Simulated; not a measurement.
## SCF settings and convergence: MnO$_{2}$

MnO$_{2}$ is taken in the coordinates of a database entry, unrelaxed (space group Pnma), 12 atoms in the cell. Forces or pressure are large there, so the entry is far from the computed equilibrium and may be faulty or of a sample under other conditions. Source: COD entry 9016028; it may be a high-temperature, high-pressure or metastable form.

```
CELL_PARAMETERS angstrom
9.32000 0.00000 0.00000
0.00000 2.85000 0.00000
0.00000 0.00000 4.46000
ATOMIC_POSITIONS crystal
Mn 0.64000 0.25000 0.48000
Mn 0.36000 0.75000 0.52000
Mn 0.14000 0.25000 0.02000
Mn 0.86000 0.75000 0.98000
O 0.53500 0.75000 0.29000
O 0.46500 0.25000 0.71000
O 0.03500 0.75000 0.21000
O 0.96500 0.25000 0.79000
O 0.78500 0.25000 0.19000
O 0.21500 0.75000 0.81000
O 0.28500 0.25000 0.31000
O 0.71500 0.75000 0.69000
```

Atoms are numbered from 1 in the order listed.

Computed with DFT, PBE, PAW, plane waves, scalar-relativistic.

```yaml
Plane-wave_cutoff: 420 eV
k-point_mesh: 2×7×4 (Γ-centred)
Occupations: Fermi–Dirac smearing, 0.05 eV
Spin: collinear, starting moments Mn1 4.50, Mn2 4.50, Mn3 4.50, Mn4 4.50 μB
```

Moments by site are taken inside atomic spheres; the rest lies between them.

The starting density is a sum of atomic densities. β is the mixing step of the charge; the magnetisation has a step of its own, which the program sets unless it is named.

A semilocal functional without U tends to delocalise d and f electrons, and can give a metal where the real compound is an insulator. Gaps of semilocal functionals run low against measured ones. Only one magnetic start was run, with no search, so the state need not be the lowest.

Command:
```sh
dft run input.yaml --threads 2 --pin off --max-ram 5120MiB --backend cpu --events-out ev --progress --plain --runs-dir out
```

Machine: 2 threads of Arm Neoverse V2 (shared host).

Each row changes the named settings. The search for lower states is off throughout, and rows that name a mixer don't switch to direct minimisation unless they say so. “A, then B” is a new run with the settings A changed by B. Counts include iterations that the program adds to test a close or to solve more bands, and some failed runs stop two short of their limit.

```tsv
settings	iteration limit	outcome	wall time (s)	result against the default run
default SCF settings	default	converged in 12 iterations	18	reference
cutoff 600 eV	default	converged in 12 iterations	32	free energy shifted by -4.8 meV/atom, forces change by up to 0.002 eV/Å
MSR1 mixing, preconditioner Kerker	70	converged in 14 iterations	20	the same free energy
Broyden, β 0.5, history 8, no preconditioner	70	converged in 16 iterations	26	the same free energy
Broyden, β 0.4, magnetisation mixing 1.6	70	converged in 17 iterations	24	the same free energy
iteration limit 10	10	not converged after 10 iterations	15	cut off early
iteration limit 10, then iteration limit raised to 200	200	converged in 12 iterations	18	the same free energy
k-point mesh 1x4x2	70	converged in 12 iterations	5.2	free energy shifted by +3.5 meV/atom, forces change by up to 0.050 eV/Å, pressure 8.6 GPa against 8.5
linear mixing, β 0.1, no preconditioner	70	not converged after 70 iterations	57	slow
linear mixing, β 0.1, no preconditioner, then mixing history raised to 8	70	converged in 25 iterations	34	the same free energy
linear mixing, β 0.1, no preconditioner, then iteration limit raised to 200	200	converged in 117 iterations	110	the same free energy
linear mixing, β 0.1, no preconditioner, then Kerker preconditioner added	70	not converged after 70 iterations	56	slow
linear mixing, β 0.1, no preconditioner, then β raised to 0.5	70	not converged after 70 iterations	360	cycles
Broyden, β 1.0, history 2, no preconditioner	70	not converged after 70 iterations	140	oscillates
Broyden, β 1.0, history 2, no preconditioner, then β lowered to 0.25	70	converged in 19 iterations	28	the same free energy
Broyden, β 1.0, history 2, no preconditioner, then Kerker preconditioner added	70	converged in 70 iterations	110	the same free energy
Broyden, β 1.0, history 2, no preconditioner, then a switch to direct minimisation allowed after 20 iterations, with a limit of 70	70	converged in 29 iterations	140	the same free energy
Broyden, β 1.0, history 2, no preconditioner, then mixing history raised to 8	70	converged in 19 iterations	36	the same free energy
Fermi–Dirac width 0.0005 eV, no switch to direct minimisation	70	converged in 13 iterations	19	free energy unchanged, zero-width estimate unchanged
1 band beyond the filled ones	70	input refused	0.05	inconsistent input (scf.n_extra_bands): n_bands = 55 cannot host the net starting moment ∣Σ_I m_I∣ = 18.0000 μB: [...]
```

With the default settings (MSR1 mixing, preconditioner Resta) the run converges, ferromagnetic, site moments Mn1 2.41, Mn2 2.41, Mn3 2.41, Mn4 2.41 μB, total 12.00 μB per cell, a gap of 0.40 eV on the k-mesh. At the default threshold and band count the same state takes 12 iterations at best (“default SCF settings”) and 117 at worst (“linear mixing, β 0.1, no preconditioner, then iteration limit raised to 200”). 6 of 20 runs gave no result.
